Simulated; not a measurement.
## Notes on a calculation: EuAl2Ga2

**What was measured.** “Charge density wave behavior and order-disorder in the antiferromagnetic metallic series Eu(Ga1-xAlx)4”, 2018, arxiv:1804.02076 reports, for a bulk crystal of EuAl2Ga2 at 90 K: lattice constant a 4.3301 ± 0.0007 Å; lattice constant c 10.9253 ± 0.0017 Å.

Level of theory: DFT, PBE+U (U_eff = 6 eV on Eu 4f), scalar-relativistic, collinear spin; plane waves to 420 eV with PAW datasets, 8×8×8 k-mesh, Gaussian smearing of 0.05 eV; PAW files: the program's generated set soft_2.

The chain of runs began from a structure of the Materials Project database, expanded in volume; all values here are this work's own. Such entries can be computed or ordered models and not known phases.

The start:

```xyz
5
Lattice="-2.1362 2.1362 5.4806 2.1362 -2.1362 5.4806 2.1362 2.1362 -5.4806" Properties=species:S:1:pos:R:3 pbc="T T T"
Al    0.0000    2.1362    2.7403
Al    2.1362    0.0000    2.7403
Eu    0.0000    0.0000    0.0000
Ga    0.0000    0.0000    6.7315
Ga    0.0000    0.0000    4.2297
```

Moments typed, the run going on from the state of an earlier one (μB, in the order of the atoms): 0.0, 0.0, 7.0, 0.0, 0.0.

The first steps of the search for zero pressure:

```
run  level  k-mesh        kind  V (Å³/atom)  P (GPa)  gap on the mesh (eV)  largest moment (μB)
  1  PBE+U   6×6×6  fixed cell        20.01      2.5                 metal                 6.92
```

(1) At which volume does PBE+U reach zero pressure?

Answer:

(1) 20.85 Å³/atom, about 4.2 % over the start.

The steps that followed:

```
run  level  k-mesh                                   kind  V (Å³/atom)  P (GPa)  E − E(final) (meV/atom)  gap on the mesh (eV)  largest moment (μB)
  2  PBE+U   6×6×6  shape and atoms relaxed, volume fixed        20.01      2.5                        –                 metal                 6.92
  3  PBE+U   6×6×6  shape and atoms relaxed, volume fixed        20.34      1.5                        –                 metal                 6.93
  4  PBE+U   6×6×6  shape and atoms relaxed, volume fixed        20.88      0.0                        –                 metal                 6.94
  5  PBE+U   8×8×8  shape and atoms relaxed, volume fixed        20.88     -0.1                      0.0                 metal                 6.94
  6  PBE+U   8×8×8  shape and atoms relaxed, volume fixed        20.80      0.1                      0.0                 metal                 6.94
  7  PBE+U   8×8×8  shape and atoms relaxed, volume fixed        20.85      0.0                      0.0                 metal                 6.94
```

The cell is relaxed to zero pressure at this level.

The final structure (symmetry read at 0.01 Å). The structure is tetragonal, space group I4/mmm (No. 139). The conventional cell has a = 4.332 Å, b = 4.332 Å, c = 11.110 Å, α = 90.00°, β = 90.00°, γ = 90.00°. Al (site symmetry -4m2) is surrounded by 4 Ga at 2.64 Å. Eu (site symmetry 4/mmm) is surrounded by 8 Ga at 3.32 Å and 8 Al at 3.52 Å. Ga (site symmetry 4mm) has 1 Ga at 2.55 Å and 4 Al at 2.64 Å as nearest neighbours. (Neighbours are counted to 15 % beyond the shortest distance.)

Of 4 converged starts of the open shells, 4 reached the lowest state found. Among 3 magnetic starts the lowest energy, to 0.5 meV/atom, came from: ferromagnetic; small parallel starting moments. The next state (no spin polarisation) lies 1941.5 meV/atom higher. At the final geometry the gap, band path included, is zero (metallic) and the site spin moments are Eu 6.94 μB. The equation of state gives B0 = 57 GPa and B0′ = 4.2. The runs in the table took roughly 7 core-minutes.

**Against experiment.** Measured lattice constant a of EuAl2Ga2: 4.3301 Å (90 K; “Charge density wave behavior and order-disorder in the antiferromagnetic metallic series Eu(Ga1-xAlx)4”, 2018, arxiv:1804.02076). This calculation gives 4.332 Å (0.0 %). Against the measured lattice constant c of EuAl2Ga2, 10.9253 Å (90 K; “Charge density wave behavior and order-disorder in the antiferromagnetic metallic series Eu(Ga1-xAlx)4”, 2018, arxiv:1804.02076), the calculated 11.110 Å is off by +1.7 %. The calculation is for a static lattice, without zero-point motion or thermal expansion.

Spin–orbit coupling, which matters for such heavy elements, is left out. The run wasn't fully tested for a lower electronic state. Site moments are of spin, integrated over atomic spheres. Only parallel moments were tried, so the real magnetic order may be another.
